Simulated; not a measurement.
The system is ScB2.

```
Sc B
1.0
     3.15000    0.00000    0.00000
    -1.57500    2.72798    0.00000
     0.00000    0.00000    3.52000
Sc B
1 2
Cartesian
  0.0000 0.0000 0.0000
  1.5750 0.9093 1.7600
  0.0000 1.8187 1.7600
```

Base run:

| Item | Value |
| --- | --- |
| Program | unnamed code |
| Functional | LDA |
| Potentials or basis | all-electron LAPW, scalar-relativistic |
| Cutoff | 261 eV |
| Density cutoff | 1045 eV |
| Basis error allowed | 0.002 eV/atom |
| k mesh | 10 × 10 × 8 |
| Occupations | fermi-dirac, width 0.05 eV |
| Spin | no spin polarisation |

Its results: pressure -9.8 GPa.

Q: The run is repeated on the same cell with these changes: functional from LDA to PBEsol. What comes out?

A: Pressure -4.9 GPa.

PBEsol binds less tightly than LDA, so the same cell stands under more pressure.

Not every run made on this cell is shown here.

Wall-clock times with 3 atoms in the input: PBEsol band structure, 8.3 s; LDA band structure, 8.3 s. They ran on 2 threads of Arm Neoverse V1. Each time covers all that its run computed. The hosts were shared, and the program was a development build.
